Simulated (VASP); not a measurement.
NdSb under changes of volume

One of the cells (29.721 Å³/atom); the others are scaled copies at fixed shape and fractional positions:

```
Nd Sb
1.0
     4.13669    0.00000    0.00000
     0.00000    4.13669    0.00000
     0.00000    0.00000    3.47366
Nd Sb
1 1
Direct
  0.00000 0.00000 0.00000
  0.50000 0.50000 0.50000
```

Measurements of this composition are mostly on another form, of space group No. 225.

- Program: VASP 6.6.1
- Functional: PBE
- Potentials or basis: VASP PAW PBE potentials, release 64 (Nd, Sb)
- Cutoff: 520 eV
- k mesh: 7 × 7 × 8
- Occupations: fermi-dirac, width 0.05 eV
- Spin: collinear spin, ferromagnetic start
- Starting moments: [3.0, 0.0] μB

```csv
volume (Å³/atom),energy over the lowest point (meV/atom),pressure (GPa),moment (μB per cell)
27.390,19.02,3.6,3.66
27.973,8.23,2.4,3.67
28.556,1.74,1.3,3.69
29.721,0.00,-0.7,3.71
30.304,?,?,?
30.887,10.91,-2.3,3.73
```

Question: What does the run at 30.304 Å³/atom give?

Answer: Energy over the lowest point 4.04 meV/atom; pressure -1.5 GPa; moment 3.72 μB per cell.

Worked out: A Birch-Murnaghan fit of order 3 (a polynomial in V^(-2/3)) to the other rows has its minimum at 29.27 Å³/atom with B0 = V·E''(V) = 47 GPa and B' = 4.2 at fixed shape and positions, which overstates the stiffness. It gives 4.03 meV/atom at 30.304 Å³/atom, against the run's 4.04, and -dE/dV = -1.5 GPa, against -1.5. A straight line through the other rows of the moment, of slope 0.0203 μB per Å³/atom, gives 3.72 μB, against the run's 3.72.

Energies are extrapolated to zero smearing.

Caveats: the magnetic or orbital state may not be the lowest; without U or exact exchange the f levels are misplaced, which can close gaps and shift moments and volumes.

Cost: 6 timed runs behind this (PBE equation of state; inputs of 2 atoms) took 3.1 to 3.9 min of wall time each (median 3.6 min), on one MPI rank of AMD EPYC 7R43 (Zen 3). Launch command: `mpirun -np 1 vasp_std > vasp.out`. The hosts were shared with other jobs.
